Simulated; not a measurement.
The system is Mo2C.

```
Mo C
1.0
     3.05605    0.00000    0.00000
    -1.52802    2.64662    0.00000
     0.00000    0.00000    4.63896
Mo C
2 1
Cartesian
  1.5280 0.8822 3.4803
  0.0000 1.7644 1.1587
  0.0000 0.0000 2.3195
```

The cell comes from a database or a generator and needn't be the stable form of this composition.

Base run:

| Quantity | Value |
| --- | --- |
| Program | unnamed code |
| Functional | PBEsol |
| Potentials or basis | built-in PAW |
| Cutoff | 420 eV (not typed: the program's choice for these potentials) |
| k mesh | 10 × 10 × 6 |
| Occupations | fermi-dirac, width 0.05 eV |
| Spin | no spin polarisation |
| Hubbard terms | Mo d U = 6 eV |

Its results: band gap on the k mesh none (metal or under the smearing width); pressure -5.4 GPa; largest force 0.120 eV/Å.

Problem. The run is repeated on the same cell with these changes: hubbard terms from Mo d U = 6 eV to Mo d U = 3 eV. What comes out?

Solution. Band gap on the k mesh none (metal or under the smearing width); pressure -5.9 GPa; largest force 0.107 eV/Å.

Caveats: U without spin polarisation on a metal has little footing; the PAW data sets come from PBE, with cores solved anew for the run's functional, which leaves a small shift of forces and pressure; the U is typed as a test and isn't derived for this compound.

Of two timed runs behind this (PBEsol+U band structure; inputs of 3 atoms), the shorter took 7 s of wall time and the longer 7.4 s, on 2 threads of AMD EPYC (Zen 3). Launch command: `dft run input.yaml --threads 2 --pin off --max-ram 5632MiB --backend cpu --events-out ev --progress --plain --runs-dir out`. The hosts were shared, and the program was a development build.
